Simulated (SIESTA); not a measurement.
The system is SiO2.

```xyz
9
Lattice="3.9756 2.2953 2.6165 -3.9756 2.2953 2.6165 0.0000 -4.5906 2.6165" Properties=species:S:1:pos:R:3 pbc="T T T"
Si   -0.8574   -1.4851    3.9248
Si   -0.8574    1.4851    3.9248
Si    1.7148    0.0000    3.9248
O    -1.3237    2.2953    2.6165
O     2.6496   -0.0013    2.6165
O    -1.3259   -2.2940    2.6165
O     0.7574    1.3118    3.9248
O     0.7574   -1.3118    3.9248
O    -1.5148    0.0000    3.9248
```

The cell comes from a database or a generator and needn't be the stable form of this composition.

* Program: SIESTA 5.4.2
* Task: relaxation of cell and atoms
* Functional: PBE
* Potentials or basis: PseudoDojo 0.4 standard (PBE files)
* Basis: DZP (energy shift 0.003 Ry)
* Grid cutoff: 800 Ry
* Energy shift: 0.003 Ry
* k mesh: 4 × 4 × 4
* Occupations: fermi-dirac, width 0.05 eV
* Spin: no spin polarisation

At the start: pressure 6.3 GPa; volume 15.92 Å³/atom.

**Question.** Where does the relaxation end?

**Answer.** Over 13 steps the energy falls by 17.6 meV/atom and the volume is 16.26 Å³/atom (+2.2 %); space group R32 (No. 155, to 0.05 Å).

The path:
| step | energy change (eV) | largest force (eV/Å) | pressure (GPa) | volume (Å³) |
| --- | --- | --- | --- | --- |
| 1 | 0.0000 | 0.9080 | 6.33 | 143.26 |
| 2 | -0.0665 | 0.6518 | 4.98 | 143.69 |
| 3 | -0.1442 | 0.1890 | 1.37 | 144.93 |
| 4 | -0.1478 | 0.1485 | 0.99 | 145.12 |
| 5 | -0.1539 | 0.1578 | 0.31 | 145.57 |
| 6 | -0.1564 | 0.0873 | 0.09 | 145.81 |
| 7 | -0.1572 | 0.0330 | 0.12 | 145.90 |
| 8 | -0.1574 | 0.0240 | 0.18 | 145.90 |
| 9 | -0.1575 | 0.0221 | 0.21 | 145.92 |
| 10 | -0.1577 | 0.0453 | 0.23 | 146.00 |
| 11 | -0.1580 | 0.0510 | 0.17 | 146.15 |
| 12 | -0.1581 | 0.0285 | 0.06 | 146.31 |
| 13 | -0.1582 | 0.0070 | 0.00 | 146.35 |

Final structure:
```xyz
9
Lattice="3.9987 2.3087 2.6422 -3.9987 2.3087 2.6422 0.0000 -4.6173 2.6422" Properties=species:S:1:pos:R:3 pbc="T T T"
Si   -0.8632   -1.4950    3.9633
Si   -0.8632    1.4950    3.9633
Si    1.7263    0.0000    3.9633
O    -1.3812    2.3087    2.6422
O     2.6900    0.0418    2.6422
O    -1.3088   -2.3505    2.6422
O     0.7795    1.3502    3.9633
O     0.7795   -1.3502    3.9633
O    -1.5591    0.0000    3.9633
```

Caveat: the basis of atomic orbitals isn't converged, which shifts pressures, moduli and gaps.

Cost: the PBE cell relaxation behind this (9 atoms in its input) needed 12 min (wall time) on one thread of Arm Neoverse V2. The host was shared with other jobs.
